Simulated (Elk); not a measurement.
## HfO2: equation of state with PBE

The system is HfO2.

```
Hf O
1.0
     0.00000    2.55750    2.55750
     2.55750    0.00000    2.55750
     2.55750    2.55750    0.00000
Hf O
1 2
Direct
  0.00000 0.00000 0.00000
  0.75000 0.75000 0.75000
  0.25000 0.25000 0.25000
```

Measurements of this composition are mostly on another form, of space group No. 14.

| Quantity | Value |
| --- | --- |
| Program | Elk 11.2.3 (patched build) |
| Task | equation of state |
| Functional | PBE |
| Potentials or basis | APW+lo converged |
| rgkmax | 10 |
| k mesh | 9 × 9 × 9 |
| Occupations | fermi-dirac, width 0.05 eV |
| Spin | no spin polarisation |
| Muffin-tin radii | O 1.53, Hf 2.38 bohr |
| gmaxvr | 20 |
| lmaxapw | 10 |
| lmaxo | 8 |
| nrmtscf | 1.5 |
| nxlo | 2 |
| lorbcnd | yes |
| nempty | 8 |
| epspot | 1e-06 |
| epsengy | 1e-05 |
| maxscl | 120 |
| tforce | yes |

```json
{
  "Equilibrium volume": "11.03 Å³/atom",
  "Bulk modulus": "245 GPa",
  "Pressure derivative of the bulk modulus": "4.2"
}
```

Energy against volume, from the lowest point:
| volume (Å³/atom) | energy (meV/atom) |
| --- | --- |
| 10.483 | 22.27 |
| 10.706 | 7.10 |
| 10.929 | 0.00 |
| 11.152 | 0.17 |
| 11.375 | 6.87 |
| 11.598 | 19.46 |
| 11.821 | 37.36 |

All runs of the series together: 8.9 min on 4 threads of Arm Neoverse V2 (shared host).

The run has no spin-orbit coupling, so splittings on Hf are missing.
